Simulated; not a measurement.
A relaxation computed with an electronic-structure code, from input to last step.

```yaml
crystal:
  lattice:
    - [-6.0624313821, -6.0624313821, 0.0]
    - [-6.0624313821, 0.0, -6.0624313821]
    - [0.0, -6.0624313821, -6.0624313821]
  atoms:
    - { symbol: Al, position: [0.6666666667, 0.6666666667, 0.6666666667] }
    - { symbol: Al, position: [0.3333333333, 0.6666666667, 0.6666666667] }
    - { symbol: Al, position: [0.0, 0.6666666667, 0.6666666667] }
    - { symbol: Al, position: [0.6666666667, 0.3333333333, 0.6666666667] }
    - { symbol: Al, position: [0.3333333333, 0.3333333333, 0.6666666667] }
    - { symbol: Al, position: [0.0, 0.3333333333, 0.6666666667] }
    - { symbol: Al, position: [0.6666666667, 0.0, 0.6666666667] }
    - { symbol: Al, position: [0.3333333333, 0.0, 0.6666666667] }
    - { symbol: Al, position: [0.0, 0.0, 0.6666666667] }
    - { symbol: Al, position: [0.6666666667, 0.6666666667, 0.3333333333] }
    - { symbol: Al, position: [0.3333333333, 0.6666666667, 0.3333333333] }
    - { symbol: Al, position: [0.0, 0.6666666667, 0.3333333333] }
    - { symbol: Al, position: [0.6666666667, 0.3333333333, 0.3333333333] }
    - { symbol: Al, position: [0.3333333333, 0.3333333333, 0.3333333333] }
    - { symbol: Al, position: [0.0, 0.3333333333, 0.3333333333] }
    - { symbol: Al, position: [0.6666666667, 0.0, 0.3333333333] }
    - { symbol: Al, position: [0.3333333333, 0.0, 0.3333333333] }
    - { symbol: Al, position: [0.0, 0.0, 0.3333333333] }
    - { symbol: Al, position: [0.6666666667, 0.6666666667, 0.0] }
    - { symbol: Al, position: [0.3333333333, 0.6666666667, 0.0] }
    - { symbol: Al, position: [0.0, 0.6666666667, 0.0] }
    - { symbol: Al, position: [0.6666666667, 0.3333333333, 0.0] }
    - { symbol: Al, position: [0.3333333333, 0.3333333333, 0.0] }
    - { symbol: Al, position: [0.0, 0.3333333333, 0.0] }
    - { symbol: Al, position: [0.6666666667, 0.0, 0.0] }
    - { symbol: Al, position: [0.3333333333, 0.0, 0.0] }
    - { symbol: Al, position: [0.0, 0.0, 0.0] }
    - { symbol: Li, position: [0.8062117831, 0.848228863, 0.8431733913] }
basis:
  ecutwfc: 420
  xc_grid: 2
kpoints:
  mp_grid: { grid: [3, 3, 3], shift: [0.0, 0.0, 0.0] }
hamiltonian:
  xc: pbe
scf:
  occupations: { method: gaussian, width: 0.1 }
output:
  forces: true
  stress: false
  eigenvalues: true
  write_density: true
  write_potential: true
  elf: true
  volumetric_format: npy
relax:
  adjacent_minimum: "off"
  f_tol: 0.02
  max_steps: 60
```

```bash
dft run input.yaml --threads 4 --pin off --max-ram 10240MiB --backend cpu --events-out ev --progress --plain --runs-dir out
```

Theory: DFT PBE, scalar-relativistic, plane waves, PAW.

The cell holds a point defect: Li interstitial, neutral.

Of 5 frames 5 are shown, positions in Å and forces in eV/Å; the SCF threshold varies from step to step.

```xyz
28
Lattice="-6.0624 -6.0624 0.0000 -6.0624 0.0000 -6.0624 0.0000 -6.0624 -6.0624" Properties=species:S:1:pos:R:3:forces:R:3 pbc="T T T" step=1 free_energy_over_end_meV_per_atom=71.68
Al   -8.0832   -8.0832   -8.0832    0.0696    0.0706    0.0677
Al   -6.0624   -6.0624   -8.0832   -0.0703   -0.0692    0.0677
Al   -4.0416   -4.0416   -8.0832   -0.0392   -0.0554    1.3525
Al   -6.0624   -8.0832   -6.0624   -0.0529    0.0544   -0.0561
Al   -4.0416   -6.0624   -6.0624    0.0018   -0.0734   -0.0581
Al   -2.0208   -4.0416   -6.0624    0.0756    0.0035   -0.0686
Al   -4.0416   -8.0832   -4.0416   -0.1266    3.5412    0.2570
Al   -2.0208   -6.0624   -4.0416    0.0623   -0.0713   -0.0044
Al    0.0000   -4.0416   -4.0416   -1.8463   -0.0805    0.1153
Al   -8.0832   -6.0624   -6.0624    0.0611   -0.0601   -0.0638
Al   -6.0624   -4.0416   -6.0624   -0.0746    0.0028   -0.0600
Al   -4.0416   -2.0208   -6.0624    0.0025    0.0748   -0.0704
Al   -6.0624   -6.0624   -4.0416   -0.0658   -0.0668   -0.0052
Al   -4.0416   -4.0416   -4.0416    0.0068    0.0093   -0.0125
Al   -2.0208   -2.0208   -4.0416    0.0733    0.0707   -0.0051
Al   -4.0416   -6.0624   -2.0208    0.0026   -0.0642    0.0653
Al   -2.0208   -4.0416   -2.0208    0.0598    0.0028    0.0696
Al    0.0000   -2.0208   -2.0208   -0.0729    0.0779    0.0720
Al   -8.0832   -4.0416   -4.0416    3.1861   -0.1571    0.2253
Al   -6.0624   -2.0208   -4.0416   -0.0731    0.0626   -0.0044
Al   -4.0416    0.0000   -4.0416   -0.0491   -1.6336    0.0995
Al   -6.0624   -4.0416   -2.0208   -0.0640    0.0036    0.0661
Al   -4.0416   -2.0208   -2.0208    0.0018    0.0582    0.0703
Al   -2.0208    0.0000   -2.0208    0.0777   -0.0727    0.0719
Al   -4.0416   -4.0416    0.0000   -0.1531   -0.2167   -4.1250
Al   -2.0208   -2.0208    0.0000    0.0287    0.0294   -0.0309
Al    0.0000    0.0000    0.0000   -0.0702   -0.0700   -0.0760
Li  -10.0299   -9.9993  -10.2540   -0.9517   -1.3709    2.0403
28
Lattice="-6.0624 -6.0624 0.0000 -6.0624 0.0000 -6.0624 0.0000 -6.0624 -6.0624" Properties=species:S:1:pos:R:3:forces:R:3 pbc="T T T" step=2 free_energy_over_end_meV_per_atom=27.75
Al   -8.0693   -8.0696   -8.0703   -0.0356   -0.0365   -0.0314
Al   -6.0762   -6.0764   -8.0692    0.0180    0.0163   -0.0139
Al   -4.0429   -4.0435   -8.0008   -0.0210   -0.0293    0.5508
Al   -6.0701   -8.0742   -6.0712    0.0421   -0.0433    0.0441
Al   -4.0411   -6.0720   -6.0719   -0.0017    0.0333    0.0051
Al   -2.0087   -4.0404   -6.0747   -0.0247   -0.0033    0.0136
Al   -4.0451   -7.9762   -4.0343   -0.0917    2.0891    0.1837
Al   -2.0119   -6.0719   -4.0427   -0.0119    0.0294    0.0029
Al   -0.0938   -4.0445   -4.0373   -0.8535   -0.0485    0.0682
Al   -8.0717   -6.0727   -6.0733   -0.0396    0.0377    0.0413
Al   -6.0724   -4.0408   -6.0725    0.0324   -0.0025    0.0061
Al   -4.0407   -2.0083   -6.0751   -0.0025   -0.0225    0.0157
Al   -6.0707   -6.0709   -4.0424    0.0227    0.0247    0.0025
Al   -4.0390   -4.0379   -4.0468    0.0038    0.0054   -0.0079
Al   -2.0090   -2.0090   -4.0434   -0.0216   -0.0173    0.0042
Al   -4.0414   -6.0701   -2.0127   -0.0013    0.0240   -0.0262
Al   -2.0127   -4.0411   -2.0119   -0.0111   -0.0020   -0.0306
Al   -0.0164   -2.0066   -2.0049    0.0247   -0.0318   -0.0225
Al   -7.9771   -4.0462   -4.0348    1.8121   -0.1107    0.1571
Al   -6.0724   -2.0111   -4.0429    0.0298   -0.0101    0.0032
Al   -4.0434   -0.0896   -4.0379   -0.0285   -0.7186    0.0560
Al   -6.0701   -4.0412   -2.0125    0.0223   -0.0018   -0.0265
Al   -4.0412   -2.0125   -2.0119   -0.0015   -0.0083   -0.0320
Al   -2.0066   -0.0163   -2.0048   -0.0290    0.0211   -0.0195
Al   -4.0455   -4.0471   -0.1071   -0.1146   -0.1615   -2.5594
Al   -2.0206   -2.0203   -0.0009   -0.0526   -0.0525    0.0526
Al   -0.0154   -0.0151   -0.0133    0.0288    0.0282    0.0359
Li  -10.0284   -9.9972  -10.2563   -0.6944   -1.0087    1.5271
28
Lattice="-6.0624 -6.0624 0.0000 -6.0624 0.0000 -6.0624 0.0000 -6.0624 -6.0624" Properties=species:S:1:pos:R:3:forces:R:3 pbc="T T T" step=3 free_energy_over_end_meV_per_atom=0.56
Al   -8.0765   -8.0780   -8.0754   -0.0034   -0.0069    0.0116
Al   -6.0787   -6.0803   -8.0637   -0.0350   -0.0383    0.0429
Al   -4.0472   -4.0494   -7.9284    0.0109    0.0146    0.1343
Al   -6.0550   -8.0896   -6.0547    0.0060   -0.0159    0.0203
Al   -4.0414   -6.0536   -6.0762    0.0051   -0.0192   -0.0325
Al   -2.0166   -4.0405   -6.0746    0.0102    0.0036   -0.0130
Al   -4.0599   -7.8024   -4.0051    0.0291    0.1649   -0.0549
Al   -2.0124   -6.0561   -4.0420    0.0344   -0.0214   -0.0108
Al   -0.1963   -4.0543   -4.0237   -0.1118    0.0205   -0.0269
Al   -8.0828   -6.0620   -6.0599   -0.0088   -0.0013    0.0167
Al   -6.0555   -4.0411   -6.0762   -0.0175    0.0062   -0.0287
Al   -4.0408   -2.0141   -6.0739    0.0024    0.0093   -0.0107
Al   -6.0614   -6.0595   -4.0412   -0.0386   -0.0354   -0.0163
Al   -4.0350   -4.0323   -4.0548    0.0132    0.0188   -0.0273
Al   -2.0154   -2.0122   -4.0432    0.0123    0.0137   -0.0052
Al   -4.0422   -6.0601   -2.0253    0.0106   -0.0454    0.0401
Al   -2.0126   -4.0417   -2.0296    0.0404    0.0093    0.0232
Al   -0.0179   -2.0124   -2.0026   -0.0216    0.0014    0.0272
Al   -7.8143   -4.0650   -4.0085    0.1271    0.0371   -0.0506
Al   -6.0570   -2.0103   -4.0423   -0.0185    0.0297   -0.0090
Al   -4.0493   -0.1796   -4.0267    0.0132   -0.1218   -0.0231
Al   -6.0616   -4.0422   -2.0257   -0.0448    0.0136    0.0363
Al   -4.0416   -2.0105   -2.0306    0.0063    0.0395    0.0221
Al   -2.0106   -0.0197   -2.0007    0.0084   -0.0285    0.0321
Al   -4.0624   -4.0709   -0.2957    0.0313    0.0432   -0.2591
Al   -2.0479   -2.0475    0.0266   -0.0259   -0.0275    0.0306
Al   -0.0139   -0.0138   -0.0043   -0.0155   -0.0174    0.0083
Li  -10.0476  -10.0240  -10.2194   -0.0197   -0.0463    0.1223
28
Lattice="-6.0624 -6.0624 0.0000 -6.0624 0.0000 -6.0624 0.0000 -6.0624 -6.0624" Properties=species:S:1:pos:R:3:forces:R:3 pbc="T T T" step=4 free_energy_over_end_meV_per_atom=0.04
Al   -8.0835   -8.0852   -8.0719   -0.0129   -0.0125   -0.0087
Al   -6.0924   -6.0946   -8.0478    0.0121    0.0117   -0.0106
Al   -4.0480   -4.0505   -7.9152    0.0011    0.0010    0.0087
Al   -6.0569   -8.0966   -6.0469    0.0066   -0.0089    0.0082
Al   -4.0428   -6.0533   -6.0850    0.0014    0.0216   -0.0035
Al   -2.0191   -4.0432   -6.0723   -0.0063    0.0025    0.0023
Al   -4.0479   -7.7755   -4.0295   -0.0111   -0.0241    0.0253
Al   -2.0017   -6.0579   -4.0392   -0.0012    0.0186   -0.0022
Al   -0.2066   -4.0507   -4.0291   -0.0059   -0.0048    0.0085
Al   -8.0903   -6.0638   -6.0517   -0.0109    0.0078    0.0099
Al   -6.0554   -4.0432   -6.0825    0.0179    0.0020   -0.0016
Al   -4.0427   -2.0175   -6.0704    0.0019   -0.0048    0.0026
Al   -6.0734   -6.0689   -4.0392    0.0110    0.0146   -0.0013
Al   -4.0365   -4.0344   -4.0520   -0.0025   -0.0034    0.0045
Al   -2.0165   -2.0131   -4.0394   -0.0058   -0.0041   -0.0033
Al   -4.0428   -6.0758   -2.0145    0.0006    0.0123   -0.0182
Al   -1.9977   -4.0433   -2.0285    0.0019    0.0014   -0.0242
Al   -0.0181   -2.0137   -1.9983    0.0130   -0.0130   -0.0107
Al   -7.7939   -4.0506   -4.0292   -0.0182   -0.0141    0.0220
Al   -6.0580   -2.0027   -4.0393    0.0163   -0.0010   -0.0026
Al   -4.0481   -0.1906   -4.0293   -0.0014   -0.0080    0.0054
Al   -6.0776   -4.0433   -2.0172    0.0095    0.0009   -0.0191
Al   -4.0428   -1.9963   -2.0305    0.0011    0.0042   -0.0257
Al   -2.0085   -0.0239   -1.9941   -0.0131    0.0124   -0.0110
Al   -4.0475   -4.0498   -0.3354   -0.0137   -0.0201    0.0327
Al   -2.0460   -2.0472    0.0281   -0.0026   -0.0026    0.0023
Al   -0.0118   -0.0134    0.0007    0.0121    0.0112    0.0119
Li  -10.0475  -10.0241  -10.2182   -0.0008   -0.0005   -0.0018
28
Lattice="-6.0624 -6.0624 0.0000 -6.0624 0.0000 -6.0624 0.0000 -6.0624 -6.0624" Properties=species:S:1:pos:R:3:forces:R:3 pbc="T T T" step=5 free_energy_over_end_meV_per_atom=0.00
Al   -8.0808   -8.0820   -8.0734    0.0004    0.0004    0.0002
Al   -6.0854   -6.0871   -8.0550    0.0006    0.0008   -0.0011
Al   -4.0453   -4.0474   -7.9014    0.0004    0.0005   -0.0008
Al   -6.0553   -8.0939   -6.0498   -0.0005    0.0008   -0.0008
Al   -4.0409   -6.0543   -6.0819   -0.0001   -0.0003    0.0000
Al   -2.0174   -4.0408   -6.0739    0.0003   -0.0002    0.0000
Al   -4.0475   -7.7910   -4.0270    0.0003   -0.0015    0.0000
Al   -2.0056   -6.0586   -4.0422    0.0001    0.0000    0.0004
Al   -0.2191   -4.0488   -4.0296   -0.0001    0.0001    0.0003
Al   -8.0883   -6.0613   -6.0541    0.0005   -0.0003   -0.0006
Al   -6.0566   -4.0408   -6.0801   -0.0004   -0.0002    0.0002
Al   -4.0409   -2.0156   -6.0726   -0.0001    0.0001    0.0000
Al   -6.0692   -6.0653   -4.0422    0.0000    0.0002    0.0005
Al   -4.0364   -4.0339   -4.0535    0.0001    0.0000   -0.0001
Al   -2.0150   -2.0119   -4.0422    0.0003    0.0002    0.0004
Al   -4.0409   -6.0704   -2.0200   -0.0005   -0.0006   -0.0001
Al   -2.0022   -4.0408   -2.0286    0.0006   -0.0003   -0.0004
Al   -0.0141   -2.0129   -2.0025    0.0004    0.0000   -0.0006
Al   -7.8060   -4.0503   -4.0274   -0.0012    0.0002    0.0003
Al   -6.0593   -2.0056   -4.0422   -0.0003   -0.0001    0.0004
Al   -4.0460   -0.2055   -4.0304    0.0002    0.0000    0.0001
Al   -6.0726   -4.0408   -2.0218   -0.0005   -0.0006   -0.0004
Al   -4.0409   -2.0005   -2.0303   -0.0002    0.0006   -0.0003
Al   -2.0086   -0.0189   -1.9988   -0.0001    0.0006   -0.0008
Al   -4.0477   -4.0509   -0.3199    0.0006    0.0008    0.0013
Al   -2.0411   -2.0418    0.0226    0.0014    0.0015   -0.0015
Al   -0.0071   -0.0083    0.0007    0.0004    0.0005    0.0000
Li  -10.0635  -10.0436  -10.2002   -0.0025   -0.0033    0.0033
```

Time: 80 s on 4 threads of Arm Neoverse V1, with other jobs on the host, peak memory 1.1 GiB.